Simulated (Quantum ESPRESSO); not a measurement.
The system is PtS.

```xyz
4
Lattice="3.4945 0.0000 0.0000 0.0000 3.4945 0.0000 0.0000 0.0000 6.1163" Properties=species:S:1:pos:R:3 pbc="T T T"
Pt    0.0000    1.7472    0.0000
Pt    1.7472    0.0000    3.0581
S     0.0000    0.0000    1.5291
S     0.0000    0.0000    4.5872
```

The cell comes from a database or a generator and needn't be the stable form of this composition.

Base run:

- Program: Quantum ESPRESSO 7.5
- Functional: LDA
- Potentials or basis: GBRV 1.5 LDA
- Cutoff: 612 eV
- Density cutoff: 4898 eV
- k mesh: 8 × 8 × 5
- Occupations: fermi-dirac, width 0.05 eV
- Spin: no spin polarisation

Its results: band gap on the k mesh 0.38 eV, direct; pressure -6.3 GPa.

The run is repeated on the same cell with these changes: functional from LDA to PBEsol; potentials or basis from GBRV 1.5 LDA to GBRV 1.5 PBEsol. What comes out?

Band gap on the k mesh 0.41 eV, direct; pressure -3.4 GPa.

Caveats: some levels on the path didn't converge; spin-orbit coupling is left out, which moves the levels of the heavy elements.

Wall-clock times with 4 atoms in the input: PBEsol band structure, 82 s; LDA band structure, 88 s. They ran on 2 MPI ranks of Intel Xeon Platinum 8259CL (Skylake/Cascade Lake). This isn't a like-for-like benchmark. The hosts were shared with other jobs, which can slow a run.
